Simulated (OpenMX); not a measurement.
# SiTe2 (P-3m1) in OpenMX: reference runs

How does SiTe2 come out in PBE? The cell is run as given and disturbed.

Everything below comes from runs of OpenMX 3.8.5. Logs are shortened: lines on timing, memory, paths and dates and some standing lists are left out, and cuts for length are marked.

### 1 The crystal as given

Symmetry: P-3m1, No. 164, trigonal system. The conventional cell has a = 3.800 Å, b = 3.800 Å, c = 7.079 Å, α = 90.00°, β = 90.00°, γ = 120.00°. Around Te (site symmetry 3m) lie 3 Si at 2.72 Å. Si (site symmetry -3m) is surrounded by 6 Te at 2.72 Å.

The cell comes from a database or a generator and needn't be the stable form of this composition.

### 2 Single point, PBE

The input, SiTe2.dat:

```
System.CurrrentDirectory             ./
System.Name                          SiTe2
DATA.PATH                            ./DFT_DATA13
level.of.stdout                      1
level.of.fileout                     1
Species.Number                       2
<Definition.of.Atomic.Species
  Te  Te7.0-s3p2d2f1         Te_PBE13
  Si  Si7.0-s2p2d1           Si_PBE13
Definition.of.Atomic.Species>

Atoms.Number                         3
Atoms.SpeciesAndCoordinates.Unit     FRAC
<Atoms.SpeciesAndCoordinates
    1  Te    0.6666666667    0.3333333333    0.2265916000   8.000  8.000
    2  Te    0.3333333333    0.6666666667    0.7734084000   8.000  8.000
    3  Si    0.0000000000    0.0000000000    0.0000000000   2.000  2.000
Atoms.SpeciesAndCoordinates>

Atoms.UnitVectors.Unit               Ang
<Atoms.UnitVectors
     3.8004703723    0.0000000000    0.0000000000
    -1.9002351861    3.2913038887    0.0000000000
     0.0000000000    0.0000000000    7.0790864000
Atoms.UnitVectors>

scf.XcType                           GGA-PBE
scf.SpinPolarization                 off
scf.ElectronicTemperature            580.226
scf.energycutoff                     500.0
scf.maxIter                          100
scf.EigenvalueSolver                 band
scf.Kgrid                            9 9 5
scf.Mixing.Type                      rmm-diisk
scf.Init.Mixing.Weight               0.05
scf.Min.Mixing.Weight                0.001
scf.Max.Mixing.Weight                0.3
scf.Mixing.History                   25
scf.Mixing.StartPulay                8
scf.criterion                        1.0e-8
scf.stress.tensor                    on
MD.Type                              nomd
```

Potentials or basis: OpenMX 2013 PBE set, Te7.0-s3p2d2f1, Si7.0-s2p2d1, grid cutoff 500 Ry.

On the command line:

```console
> openmx SiTe2.dat -nt 1 > SiTe2.std
```

SiTe2.out:

```text
Required cutoff energy (Ryd) for 3D-grids = 500.0000
      Used cutoff energy (Ryd) for 3D-grids = 516.6437, 516.6437, 508.2649
  Num. of grids of a-, b-, and c-axes = 45, 45, 96

  Num.Grid1.    45
  Num.Grid2.    45
  Num.Grid3.    96

  Cell_Volume =    597.556609364698 (Bohr^3)
  GridVol     =      0.003073850871 (Bohr^3)
  Cell vectors (bohr) of the grid cell (gtv)
    gtv_a =  0.159596614030,  0.000000000000,  0.000000000000
    gtv_b = -0.079798307013,  0.138214722106,  0.000000000000
    gtv_c =  0.000000000000,  0.000000000000,  0.139349307765
    |gtv_a| =  0.159596614030
    |gtv_b| =  0.159596614028
    |gtv_c| =  0.139349307765

***********************************************************

***********************************************************
                  SCF history at MD= 1
***********************************************************

   SCF=   1  NormRD=  1.000000000000  Uele= -35.431443482005
   SCF=   2  NormRD=  1.770951255919  Uele= -35.414605143889
   SCF=   3  NormRD=  1.734840424020  Uele= -35.410623941451
   SCF=   4  NormRD=  0.908610368971  Uele= -35.322071635340
   SCF=   5  NormRD=  0.563815318439  Uele= -35.333305458771
   SCF=   6  NormRD=  0.382265838679  Uele= -35.368951210113
   SCF=   7  NormRD=  0.268064581590  Uele= -35.405083481840
   SCF=   8  NormRD=  0.190301603117  Uele= -35.435001739927
   SCF=   9  NormRD=  0.020288124161  Uele= -35.519846988482
   SCF=  10  NormRD=  0.018538365431  Uele= -35.521585631889
   SCF=  11  NormRD=  0.001583258300  Uele= -35.519218219540
   SCF=  12  NormRD=  0.000230903453  Uele= -35.519264778225
   SCF=  13  NormRD=  0.000015586201  Uele= -35.519266393173
   SCF=  14  NormRD=  0.000003048262  Uele= -35.519273432381
   SCF=  15  NormRD=  0.000000277060  Uele= -35.519274272003
   SCF=  16  NormRD=  0.000000024280  Uele= -35.519274086339
   SCF=  17  NormRD=  0.000000006853  Uele= -35.519274085376

***********************************************************
        Total energy (Hartree) at MD = 1
***********************************************************

  Uele.        -35.519274085376

  Ukin.        127.747131039449
  UH0.       -1378.496282268138
  UH1.           0.033103071867
  Una.        -100.857934588118
  Unl.         -31.542588676806
  Uxc0.        -17.183572641260
  Uxc1.        -17.183572641260
  Ucore.      1215.653614409106
  Uhub.          0.000000000000
  Ucs.           0.000000000000
  Uzs.           0.000000000000
  Uzo.           0.000000000000
  Uef.           0.000000000000
  UvdW           0.000000000000
  Utot.       -201.830102295160

  Note:
[... 19 lines left out ...]
  (see also PRB 72, 045121(2005) for the energy contributions)

  Chemical potential (Hartree)      -0.154346757596

***********************************************************
           Eigenvalues (Hartree) of SCF KS-eq.
***********************************************************

   Chemical Potential (Hatree) =  -0.15434675759637
   Number of States            =  36.00000000000009
   Eigenvalues
              Up-spin           Down-spin

   kloop=0
   k1=  -0.44444 k2=  -0.44445 k3=  -0.40000

    1   -1.49818245778405  -1.49818245778405
    2   -1.49810478934714  -1.49810478934714
    3   -1.49783230471036  -1.49783230471036
    4   -1.49771116824375  -1.49771116824375
    5   -1.49662829399574  -1.49662829399574
    6   -1.49660980084074  -1.49660980084074
[... 17 lines left out ...]
   24    0.11311411956033   0.11311411956033
   25    0.17582285587437   0.17582285587437
   [... 40 higher levels ...]

   kloop=1
   k1=  -0.44444 k2=  -0.44445 k3=  -0.20000

    1   -1.49818276329028  -1.49818276329028
    2   -1.49810514609999  -1.49810514609999
    3   -1.49783212014505  -1.49783212014505
    4   -1.49771191488875  -1.49771191488875
    5   -1.49662591853485  -1.49662591853485
    6   -1.49661469295052  -1.49661469295052
[... 17 lines left out ...]
   24    0.13442618292000   0.13442618292000
   25    0.17320407926917   0.17320407926917
   [... 40 higher levels ...]

   [... 200 further k-points ...]

   kloop=202
   k1=   0.00000 k2=  -0.00000 k3=   0.00000

    1   -1.49821275749084  -1.49821275749084
    2   -1.49808336902502  -1.49808336902502
    3   -1.49804027856154  -1.49804027856154
    4   -1.49791076668510  -1.49791076668510
    5   -1.49649792543018  -1.49649792543018
    6   -1.49647436237212  -1.49647436237212
[... 17 lines left out ...]
   24    0.09425887216440   0.09425887216440
   25    0.09435757094640   0.09435757094640
   [... 40 higher levels ...]

***********************************************************
                   Mulliken populations
***********************************************************

  Total spin moment (muB)   0.000000000

                    Up spin      Down spin     Sum           Diff
      1   Te      8.313174942  8.313174942  16.626349885   0.000000000
      2   Te      8.313174942  8.313174942  16.626349885   0.000000000
      3   Si      1.373650115  1.373650115   2.747300230   0.000000000

 Sum of MulP: up   =    18.00000 down          =    18.00000
              total=    36.00000 ideal(neutral)=    36.00000

  Decomposed Mulliken populations

    1   Te          Up spin      Down spin     Sum           Diff
            multiple
  s           0    0.966498629  0.966498629   1.932997257   0.000000000
   sum over m      0.966498629  0.966498629   1.932997257   0.000000000
  s           1   -0.000179948 -0.000179948  -0.000359897   0.000000000
   sum over m     -0.000179948 -0.000179948  -0.000359897   0.000000000
  s           2   -0.003951715 -0.003951715  -0.007903430   0.000000000
   sum over m     -0.003951715 -0.003951715  -0.007903430   0.000000000
   sum over m+mul  0.962366965  0.962366965   1.924733931   0.000000000
  px          0    0.679898185  0.679898185   1.359796369   0.000000000
  py          0    0.680513607  0.680513607   1.361027214   0.000000000
  pz          0    0.735039580  0.735039580   1.470079161   0.000000000
   sum over m      2.095451372  2.095451372   4.190902744   0.000000000
  px          1   -0.000138132 -0.000138132  -0.000276263   0.000000000
  py          1   -0.000145450 -0.000145450  -0.000290901   0.000000000
  pz          1   -0.001343138 -0.001343138  -0.002686277   0.000000000
   sum over m     -0.001626720 -0.001626720  -0.003253441   0.000000000
   sum over m+mul  2.093824651  2.093824651   4.187649303   0.000000000
  d3z^2-r^2   0    1.000247726  1.000247726   2.000495453   0.000000000
  dx^2-y^2    0    1.000163628  1.000163628   2.000327257   0.000000000
  dxy         0    1.000185854  1.000185854   2.000371709   0.000000000
  dxz         0    1.000297450  1.000297450   2.000594901   0.000000000
  dyz         0    1.000296437  1.000296437   2.000592874   0.000000000
   sum over m      5.001191097  5.001191097  10.002382193   0.000000000
  d3z^2-r^2   1    0.031623417  0.031623417   0.063246834   0.000000000
  dx^2-y^2    1    0.047381631  0.047381631   0.094763262   0.000000000
  dxy         1    0.047332126  0.047332126   0.094664252   0.000000000
  dxz         1    0.045791272  0.045791272   0.091582544   0.000000000
  dyz         1    0.045789938  0.045789938   0.091579875   0.000000000
   sum over m      0.217918384  0.217918384   0.435836768   0.000000000
   sum over m+mul  5.219109481  5.219109481  10.438218961   0.000000000
  f5z^2-3r^2  0    0.001402113  0.001402113   0.002804226   0.000000000
  f5xz^2-xr^2 0    0.008034165  0.008034165   0.016068329   0.000000000
  f5yz^2-yr^2 0    0.008018702  0.008018702   0.016037404   0.000000000
  fzx^2-zy^2  0    0.006976301  0.006976301   0.013952602   0.000000000
  fxyz        0    0.006980170  0.006980170   0.013960341   0.000000000
  fx^3-3*xy^2 0    0.004547783  0.004547783   0.009095566   0.000000000
  f3yx^2-y^3  0    0.001914611  0.001914611   0.003829222   0.000000000
   sum over m      0.037873845  0.037873845   0.075747690   0.000000000
   sum over m+mul  0.037873845  0.037873845   0.075747690   0.000000000

    2   Te          Up spin      Down spin     Sum           Diff
            multiple
  s           0    0.966498629  0.966498629   1.932997257   0.000000000
   sum over m      0.966498629  0.966498629   1.932997257   0.000000000
  s           1   -0.000179948 -0.000179948  -0.000359897   0.000000000
   sum over m     -0.000179948 -0.000179948  -0.000359897   0.000000000
  s           2   -0.003951715 -0.003951715  -0.007903430   0.000000000
   sum over m     -0.003951715 -0.003951715  -0.007903430   0.000000000
   sum over m+mul  0.962366965  0.962366965   1.924733931   0.000000000
  px          0    0.679898185  0.679898185   1.359796369   0.000000000
  py          0    0.680513607  0.680513607   1.361027214   0.000000000
  pz          0    0.735039580  0.735039580   1.470079161   0.000000000
   sum over m      2.095451372  2.095451372   4.190902743   0.000000000
  px          1   -0.000138132 -0.000138132  -0.000276263   0.000000000
  py          1   -0.000145450 -0.000145450  -0.000290901   0.000000000
  pz          1   -0.001343138 -0.001343138  -0.002686277   0.000000000
   sum over m     -0.001626720 -0.001626720  -0.003253441   0.000000000
   sum over m+mul  2.093824651  2.093824651   4.187649303   0.000000000
  d3z^2-r^2   0    1.000247726  1.000247726   2.000495453   0.000000000
  dx^2-y^2    0    1.000163628  1.000163628   2.000327257   0.000000000
  dxy         0    1.000185854  1.000185854   2.000371709   0.000000000
  dxz         0    1.000297450  1.000297450   2.000594901   0.000000000
  dyz         0    1.000296437  1.000296437   2.000592874   0.000000000
   sum over m      5.001191097  5.001191097  10.002382193   0.000000000
  d3z^2-r^2   1    0.031623417  0.031623417   0.063246834   0.000000000
  dx^2-y^2    1    0.047381631  0.047381631   0.094763262   0.000000000
  dxy         1    0.047332126  0.047332126   0.094664252   0.000000000
  dxz         1    0.045791272  0.045791272   0.091582544   0.000000000
  dyz         1    0.045789938  0.045789938   0.091579875   0.000000000
   sum over m      0.217918384  0.217918384   0.435836768   0.000000000
   sum over m+mul  5.219109481  5.219109481  10.438218961   0.000000000
  f5z^2-3r^2  0    0.001402113  0.001402113   0.002804226   0.000000000
  f5xz^2-xr^2 0    0.008034165  0.008034165   0.016068329   0.000000000
  f5yz^2-yr^2 0    0.008018702  0.008018702   0.016037404   0.000000000
  fzx^2-zy^2  0    0.006976301  0.006976301   0.013952602   0.000000000
  fxyz        0    0.006980170  0.006980170   0.013960341   0.000000000
  fx^3-3*xy^2 0    0.004547783  0.004547783   0.009095566   0.000000000
  f3yx^2-y^3  0    0.001914611  0.001914611   0.003829222   0.000000000
   sum over m      0.037873845  0.037873845   0.075747690   0.000000000
   sum over m+mul  0.037873845  0.037873845   0.075747690   0.000000000

    3   Si          Up spin      Down spin     Sum           Diff
            multiple
  s           0    0.512748813  0.512748813   1.025497626   0.000000000
   sum over m      0.512748813  0.512748813   1.025497626   0.000000000
  s           1    0.016687845  0.016687845   0.033375691   0.000000000
   sum over m      0.016687845  0.016687845   0.033375691   0.000000000
   sum over m+mul  0.529436658  0.529436658   1.058873316   0.000000000
  px          0    0.225279316  0.225279316   0.450558632   0.000000000
  py          0    0.225428617  0.225428617   0.450857233   0.000000000
  pz          0    0.234144056  0.234144056   0.468288112   0.000000000
   sum over m      0.684851988  0.684851988   1.369703977   0.000000000
  px          1   -0.009254666 -0.009254666  -0.018509332   0.000000000
  py          1   -0.009246623 -0.009246623  -0.018493246   0.000000000
  pz          1   -0.010854997 -0.010854997  -0.021709994   0.000000000
   sum over m     -0.029356286 -0.029356286  -0.058712573   0.000000000
   sum over m+mul  0.655495702  0.655495702   1.310991404   0.000000000
  d3z^2-r^2   0    0.016106266  0.016106266   0.032212532   0.000000000
  dx^2-y^2    0    0.030197215  0.030197215   0.060394429   0.000000000
  dxy         0    0.030183266  0.030183266   0.060366532   0.000000000
  dxz         0    0.056104315  0.056104315   0.112208631   0.000000000
  dyz         0    0.056126693  0.056126693   0.112253387   0.000000000
   sum over m      0.188717755  0.188717755   0.377435510   0.000000000
   sum over m+mul  0.188717755  0.188717755   0.377435510   0.000000000

***********************************************************
       xyz-coordinates (Ang) and forces (Hartree/Bohr)
***********************************************************

<coordinates.forces
  3
    1    Te     1.90024   1.09710   1.60406  -0.000000441951  0.000006097622  0.006463793853
    2    Te    -0.00000   2.19420   5.47502   0.000000442000 -0.000006097622 -0.006463793853
    3    Si     0.00000   0.00000   0.00000  -0.000000000049 -0.000000000000 -0.000000000002
coordinates.forces>

***********************************************************
       Fractional coordinates of the final structure
***********************************************************

     1     Te     0.66666666670000   0.33333333330000   0.22659160000000
     2     Te     0.33333333330000   0.66666666670000   0.77340840000000
     3     Si     0.00000000000000   0.00000000000000   0.00000000000000
```

Wall time 5 min (1 thread of Intel Xeon Platinum 8488C (Sapphire Rapids), shared host); peak memory 1.3 GiB.

What came out:

```yaml
Free_energy: -5492.0884 eV
Pressure: 1.3 GPa
Largest_force: 0.332 eV/Å
Band_gap_on_the_k_mesh: none (metal or under the smearing width)
Mulliken_charges: Te -0.63; Si +1.25 e
```

Forces on the atoms (eV/Å):
```
Te   0.000  0.000  0.332
Te   0.000  0.000 -0.332
Si   0.000  0.000  0.000
```

Levels at points of the mesh, in eV from the Fermi level:
| k point | band 15 | band 16 | band 17 | band 18 | band 19 | band 20 | band 21 | band 22 |
| --- | --- | --- | --- | --- | --- | --- | --- | --- |
| (0.00, 0.00, 0.00) | -0.67 | -0.67 | -0.15 | -0.15 | 1.16 | 3.18 | 3.30 | 3.31 |

Caveat: Mulliken charges move with the basis; this functional lacks dispersion, which binds the layers, so the pressure and a relaxed spacing across them are unreliable; the basis of atomic orbitals isn't converged, which shifts pressures, moduli and gaps. Spin-orbit coupling is left out, which matters for the levels of Te.

(Continued in part 2 of 2.)
